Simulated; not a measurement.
## Li2MnSiO4: which magnetic order is lowest?

```xyz
16
Lattice="6.3133 0.0000 0.0000 0.0000 5.3677 0.0000 0.0000 0.0000 4.9685" Properties=species:S:1:pos:R:3 pbc="T T T"
Li    4.7369    4.4616    4.9437
Li    4.7331    0.9061    2.4594
Li    1.5764    4.4616    4.9437
Li    1.5802    0.9061    2.4594
Mn    3.1566    1.7806    4.9526
Mn    0.0000    3.5871    2.4684
Si    0.0000    1.7225    4.8945
Si    3.1566    3.6452    2.4102
O     3.1566    3.6865    0.7796
O     0.0000    1.6812    3.2638
O     3.1566    2.0757    2.8837
O     0.0000    3.2920    0.3995
O     4.9793    0.9656    0.4864
O     4.4907    4.4021    2.9707
O     1.3340    0.9656    0.4864
O     1.8226    4.4021    2.9707
```

All energies were calculated with an electronic-structure code (r2SCAN with U_eff = 2.7 eV on Mn d (all-electron-ortho-atomic projectors); 500 eV; 4×4×5 Γ-centred mesh; fermi-dirac occupations of width 0.050 eV). The atoms are fixed and numbered as listed; spin is collinear, without spin-orbit coupling.

The cycle has several fixed points for this cell. Moments (μB):

| state | Mn5 | Mn6 | other atoms together | size of the net moment a cell |
| --- | --- | --- | --- | --- |
| A | 0.00 | 0.00 | 0.00 | 0.00 |
| B | 4.12 | 4.12 | 0.26 | 10.00 |
| C | 4.11 | -4.11 | 0.00 | 0.00 |

Site moments are taken in small spheres that don't touch (radius about 0.4 of the atom's shortest bond), so those of the magnetic atoms read low, and they needn't add up to the net moment. State A was run without spin polarisation.

**Question.** Rank the states by energy at zero smearing.

**Answer.** State C (antiparallel, compensated) comes first by a margin too small to trust; B (parallel moments) lies 0.2 meV above it, A (without moments) lies 635 meV above it, all counted an atom of the cell. The two lowest differ by only 1.3 meV for each atom with a column above, which mesh or functional could overturn.

**Question.** Which states have a gap on the mesh, and what pressure does each exert on this cell?

**Answer.** A: no gap, -4.5 GPa; B: gap 3.64 eV, 0.8 GPa; C: gap 3.95 eV, 0.8 GPa (positive in compression). Moments take up room: without them the pressure is lower, so that state wants a smaller cell.

**Question.** What does magnetism gain here?

**Answer.** 635 meV an atom of the cell, or 5080 meV for each Mn atom, against state A, which has none. A run without spin would miss this and give wrong energies and forces. That state isn't the paramagnet, which keeps its moments, so this is no ordering energy, and a U raises it further by its penalty on part-filled orbitals.

The cell is that of a Crystallography Open Database entry, unchanged.

Caveats: only orders that fit this cell and collinear spins were tried, so the true order may need a larger cell or canted moments; atoms and cell are not relaxed, and each state would relax in its own way; the U is a value in common use, not computed for this crystal; the k mesh is coarse, so differences of a few meV are uncertain where a state is a metal; one start a pattern, so a lower state of the same pattern may exist.
